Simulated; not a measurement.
Crystal: LuCuTe2.

```xyz
4
Lattice="4.2182 0.0000 0.0000 -2.1091 3.6531 0.0000 0.0000 0.0000 6.6365" Properties=species:S:1:pos:R:3 pbc="T T T"
Lu    0.0000    0.0000    0.0000
Te    2.1091    1.2177    4.8297
Te    0.0000    2.4354    1.8068
Cu    0.0000    0.0000    3.3182
```

The cell comes from a database or a generator and needn't be the stable form of this composition.

| Item | Value |
| --- | --- |
| Program | unnamed code |
| Task | single point |
| Functional | PBE |
| Potentials or basis | built-in PAW |
| Cutoff | 420 eV (not typed: the program's choice for these potentials) |
| k mesh | 7 × 7 × 4 |
| Occupations | fermi-dirac, width 0.05 eV |
| Spin | no spin polarisation |

On this cell: pressure -0.2 GPa; largest force 0.023 eV/Å; band gap on the k mesh 0.36 eV, indirect (least direct gap 0.94 eV).

The same run follows on a disturbed copy (atoms moved at random, drawn with an rms of 0.05 Å):

```
CELL_PARAMETERS angstrom
4.21823 0.00000 0.00000
-2.10912 3.65310 0.00000
0.00000 0.00000 6.63650
ATOMIC_POSITIONS crystal
Lu 0.99955 0.99708 0.99862
Te 0.67614 0.34522 0.72949
Te 0.32380 0.66663 0.27825
Cu 0.99161 0.99152 0.49543
```

Question: What changes?

Answer: The energy moves by +2.9 meV/atom; pressure -0.2 GPa; largest force 0.247 eV/Å; band gap on the k mesh 0.32 eV, indirect (least direct gap 0.92 eV).

Forces in eV/Å, atoms in the order of the input:
```
Lu  -0.050  0.140  0.197
Te  -0.078 -0.174  0.008
Te   0.145  0.015 -0.171
Cu  -0.017  0.019 -0.035
```

Stress tensor (GPa, compression positive):
```
-0.38 -0.10  0.36
-0.10 -0.17  0.38
 0.36  0.38 -0.16
```

Caveats: odd divisions of the mesh miss points on the zone boundary, where band edges often lie, so the gap on the mesh can be too wide; spin-orbit coupling is left out, which moves the levels of the heavy elements.

A k mesh can miss the band edges.

Of two timed runs behind this (PBE single point; inputs of 4 atoms), the shorter needed 5 s of wall time and the longer 30 s, on 2 threads of Arm Neoverse V1. Launch command: `dft run input.yaml --threads 2 --pin off --max-ram 5120MiB --backend cpu --events-out ev --progress --plain --runs-dir out`. The hosts were shared, and the program was a development build.
